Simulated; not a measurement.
KBr (Fm-3m): G0W0 against its settings

A 2-atom cell of KBr (Fm-3m) from a materials database, relaxed with r2SCAN; one-shot G0W0 without spin-orbit coupling. The values are computed, spin-unpolarised, and not measurements.

```cif
data_structure
_symmetry_space_group_name_H-M 'Fm-3m'
_symmetry_Int_Tables_number 225
_cell_length_a 6.6050
_cell_length_b 6.6050
_cell_length_c 6.6050
_cell_angle_alpha 90.000
_cell_angle_beta 90.000
_cell_angle_gamma 90.000
_cell_volume 288.15
loop_
_atom_site_label
_atom_site_type_symbol
_atom_site_symmetry_multiplicity
_atom_site_Wyckoff_symbol
_atom_site_fract_x
_atom_site_fract_y
_atom_site_fract_z
_atom_site_occupancy
K1 K 4 a 0.00000 0.00000 0.00000 1
Br1 Br 4 b 0.50000 0.00000 0.00000 1
```

Gaps are read over the mesh points alone. G0W0 values are finite-basis, finite-mesh values.
```
 start       potentials      frequency model   mesh  empty bands  screening cutoff (eV)  Kohn-Sham gap (eV)  G0W0 gap (eV)
   PBE              PAW  contour deformation  4×4×4          215                    120                4.43           6.93
   PBE              PAW  contour deformation  4×4×4          533                    220                4.43           7.06
   PBE              PAW  contour deformation  4×4×4          980                    300                4.43           7.09
 HSE06              PAW  contour deformation  4×4×4          533                    220                5.60           7.62
r2SCAN              PAW  contour deformation  4×4×4          533                    220                5.07           7.38
  PBE0              PAW  contour deformation  4×4×4          533                    220                6.31           7.84
   PBE              PAW     Godby-Needs pole  4×4×4          533                    220                4.43           7.04
   PBE              PAW  contour deformation  8×8×8          117                     80                4.43           6.75
   PBE  norm-conserving  contour deformation  4×4×4          533                    220                4.43           6.99
```

Over the mesh points the PBE gap of 4.43 eV becomes a quasiparticle gap of 7.09 eV (direct at Γ), a change of +2.66 eV. Renormalisation factors Z lie between 0.80 and 0.86.

Raising bands and cutoff together moves the gap by +0.13 eV (120 to 220 eV), then +0.03 eV (220 to 300 eV); the last step is small, which bounds nothing strictly. Starting from HSE06 (5.60 eV against PBE's 4.43 eV) gives 7.62 eV, +0.56 eV from G0W0@PBE at the same screening cutoff. Starting from r2SCAN (5.07 eV against PBE's 4.43 eV) gives 7.38 eV, +0.32 eV from G0W0@PBE at the same screening cutoff. Starting from PBE0 (6.31 eV against PBE's 4.43 eV) gives 7.84 eV, +0.78 eV from G0W0@PBE at the same screening cutoff. The Godby-Needs plasmon pole differs from contour deformation by -0.02 eV. Norm-conserving potentials (wave cutoff 850 eV against 420 eV) shift the quasiparticle gap by -0.07 eV and the PBE gap by 0.00 eV. r2SCAN runs take a wave cutoff of 500 eV.

Cost: 9 timed runs behind this (inputs of 2 atoms) took 13 s to 7.6 min of wall time each (median 24 s), on one NVIDIA H100 GPU, with 4 threads of AMD EPYC 7R13 (Zen 3). The hosts were shared with other jobs. The program was a development build.
